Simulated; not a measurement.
Relaxed sheet of ZrCl2, cell area A = 9.873 Å²:

```yaml
crystal:
  lattice:
    - [3.37642, 0.00000, 0.00000]
    - [-1.68821, 2.92406, 0.00000]
    - [0.00000, 0.00000, 32.84692]
  periodic: [true, true, false]
  atoms:
    - { symbol: Cl, position: [0.33333, 0.66667, 0.44766] }
    - { symbol: Zr, position: [0.66667, 0.33333, 0.50000] }
    - { symbol: Cl, position: [0.33333, 0.66667, 0.55234] }
```

Level of theory: DFT PBE+D3(BJ), scalar-relativistic, plane waves, PAW. Plane waves to 420 eV, a k mesh through Γ of 9×9×1 on the computed 3-atom cell and Gaussian smearing (0.02 eV); no spin polarisation. The sheet is isolated along c (Coulomb cut-off).

Under strain along x with y held, atoms relaxed, stress positive in compression; ΔE is the free energy at this smearing, of which the stress is the derivative:

```csv
strain (%),σxx (N/m),σyy (N/m),ΔE (meV/cell),thickness (Å)
-2,1.884,0.270,11.30,3.467
+2,-1.615,-0.263,10.22,3.410
```

(1) Which in-plane elastic constants follow from the stresses?

(2) Do the energies agree?

(3) The unstrained thickness between the outer atoms is 3.438 Å. How does it respond?

(4) The gap on the k mesh is 0.866 eV at −2 %, 0.961 eV unstrained and 0.994 eV at +2 %. What is its slope?

## Answers

(1) Central differences over Δε = 0.04 give C11 = 87.5 N/m from the stress along the strain and C12 = 13.3 N/m from the stress across it. The sheet is hexagonal, so C22 = C11: Poisson's ratio is C12/C11 = 0.15, Young's modulus (C11² − C12²)/C11 = 85 N/m and the shear modulus (C11 − C12)/2 = 37.1 N/m.

(2) The second difference [ΔE(−ε) + ΔE(+ε)]/(A·ε²) = (11.30 + 10.22) meV/(9.873 Å² × 0.0004) × 16.02 N/m per eV/Å² = 87.3 N/m should equal C11 = 87.5 N/m; they differ by 0.2 %, so the two routes agree. The stress in compression and in tension differ in size because of the third-order constants.

(3) d ln t/dε = (3.410 − 3.467)/(3.438 × 0.04) = -0.41: the sheet thins as it is stretched, as its bonds turn towards the plane.

(4) On the stretched side 17 meV a percent, on the compressed side 47 meV a percent. The slopes differ in sign or size, which suggests that different band extrema set the gap on the two sides.

Wall time of the runs with 3 atoms in the input, where recorded: PBE+D3(BJ) cell relaxation (2 runs), 31 to 53 s each; PBE+D3(BJ) relaxation (3 runs), 54 to 63 s each. They ran on one thread of Arm Neoverse V1 (where recorded). This isn't a like-for-like benchmark. Some hosts were shared, so the times are rough. The program was a development build.
